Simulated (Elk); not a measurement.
TePb: equation of state with PBE+D3(BJ)

TePb:

```
CELL_PARAMETERS angstrom
4.00229 0.00000 0.00000
0.00000 4.00229 0.00000
0.00000 0.00000 4.00229
ATOMIC_POSITIONS crystal
Pb 0.00000 0.00000 0.00000
Te 0.50000 0.50000 0.50000
```

Measurements of this composition are mostly on another form, of space group No. 225.

| Quantity | Value |
| --- | --- |
| Program | Elk 11.2.3 (patched build) |
| Task | equation of state |
| Functional | PBE |
| Dispersion | D3(BJ) |
| Potentials or basis | APW+lo |
| rgkmax | 8 |
| k mesh | 7 × 7 × 7 |
| Occupations | fermi-dirac, width 0.05 eV |
| Spin | no spin polarisation |

| Item | Value |
| --- | --- |
| Equilibrium volume | 30.10 Å³/atom (rough: see the caveat) |
| Bulk modulus | 37 GPa (rough) |

Energy against volume, from the lowest point:
| volume (Å³/atom) | energy (meV/atom) |
| --- | --- |
| 30.132 | 0.00 |
| 30.773 | 0.74 |
| 31.414 | 3.82 |
| 32.055 | 10.68 |
| 32.696 | 15.46 |
| 33.337 | 16.53 |
| 33.978 | 23.64 |

Wall time 100 s on 4 threads of Arm Neoverse N1, on a shared host.

Caveat: the basis is too light for moduli; the fit is doubtful: noisy points or a state that changes with volume; the minimum lies near or beyond the end of the volumes run. Spin-orbit coupling is left out, which matters for the levels of Pb, Te.
